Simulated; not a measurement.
**Random displacements in BAs**

The calculation used DFT PBE, scalar-relativistic, plane waves, PAW. Cutoff 420 eV, Γ-centred 6×6×6 k-points, Gaussian smearing of 0.05 eV. No spin polarisation. Energies are free energies at this smearing, counted from the undisturbed cell; pressure is positive in compression.

Zero of the scan (as given, not relaxed at this level):

```xyz
8
Lattice="4.7770 0.0000 0.0000 0.0000 -4.7770 0.0000 0.0000 0.0000 -4.7770" Properties=species:S:1:pos:R:3 pbc="T T T"
B     0.0000   -2.3885   -2.3885
B     2.3885    0.0000   -2.3885
B     2.3885   -2.3885    0.0000
B     0.0000    0.0000    0.0000
As    3.5827   -3.5827   -3.5827
As    1.1943   -1.1943   -3.5827
As    1.1943   -3.5827   -1.1943
As    3.5827   -1.1943   -1.1943
```

The atoms are displaced (Å, in the unstrained cell):

```csv
atom,ux,uy,uz
B1,-0.031,-0.065,-0.009
B2,-0.001,0.218,-0.187
B3,0.138,-0.049,-0.017
B4,0.143,-0.265,0.200
As5,-0.094,-0.122,0.102
As6,-0.084,0.166,0.183
As7,-0.055,0.298,-0.141
As8,-0.015,-0.180,-0.131
```

Strain (Voigt, engineering shear): (-0.0008, 0.0079, -0.0229, 0.0607, 0.0188, 0.0649).

(1) What are the energy change, the stress and the forces?

Results:

(1) ΔE = 930.9 meV/atom; stress (xx, yy, zz, yz, xz, xy; compression positive) (31.58, 16.29, 29.03, -25.00, 3.05, -8.90) GPa; gap on the mesh 0.11 eV.
| atom | Fx (eV/Å) | Fy | Fz |
| --- | --- | --- | --- |
| B1 | -3.54 | 2.23 | -4.35 |
| B2 | -6.64 | -6.09 | 7.50 |
| B3 | -2.48 | 0.80 | 0.04 |
| B4 | -7.46 | 6.46 | -9.00 |
| As5 | 8.14 | 4.74 | -6.76 |
| As6 | 7.29 | -5.64 | 3.85 |
| As7 | 5.10 | -6.49 | 6.27 |
| As8 | -0.41 | 3.99 | 2.46 |

Cost: 1 run of about 2.4 core-minutes, on AMD EPYC (Zen 3) (shared hosts).